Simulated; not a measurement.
RbMgF₃ (Pm-3m) from a database of computed structures, relaxed with r2SCAN, was run under altered settings. All numbers are computed, without spin polarisation but where a row says otherwise.

```
CELL_PARAMETERS angstrom
4.05938 0.00000 0.00000
0.00000 4.05938 0.00000
0.00000 0.00000 4.05938
ATOMIC_POSITIONS crystal
Rb 0.00000 0.00000 0.00000
Mg 0.50000 0.50000 0.50000
F 0.00000 0.50000 0.50000
F 0.50000 0.00000 0.50000
F 0.50000 0.50000 0.00000
```

The base run's other keys:
```yaml
kpoints:
  mp_grid: { grid: [4, 4, 4] }
hamiltonian:
  xc: hse06
scf:
  occupations: { method: fixed }
  n_extra_bands: 5
```

It takes 13 iterations with 1357 plane waves at 420 eV and 10 k points, and leaves a mean stress of +1.26 GPa. The gap over this mesh is 9.608 eV. It ran on 4 threads of Arm Neoverse N1, on a shared host.

Outcomes, with energy and stress as changes against the base:

| setting | outcome | ΔF (meV/atom) | Δ mean stress (GPa) | gap on the mesh (eV) | iterations | wall time |
| --- | --- | --- | --- | --- | --- | --- |
| scf.exx.ecutfock_ratio: 4 | converged | 0.0 | 0.0 | 9.608 | 13 | 14 s |
| basis.ecutwfc: 900 | converged | -5.1 | 0.0 | 9.605 | 13 | 44 s |

A dash marks a value that wasn't obtained or can't be compared. Stress is positive in compression. The base took 13 s.

- basis.ecutwfc: 900. 4067 plane waves in place of 1357. The free energy moves by -5.1 meV an atom, the mean stress by 0.0 GPa and the gap on the mesh by -0.003 eV (to 9.605). The base cutoff was converged to that degree.

Within 1 meV an atom, 0.1 GPa and 0.005 eV of the base stay: scf.exx.ecutfock_ratio: 4.

The runs are scalar-relativistic, without spin-orbit coupling.

The program warns that its thresholds are loose for a hybrid's stress.

The meshes of the hybrids are coarse, so their gaps aren't converged to the digits shown.
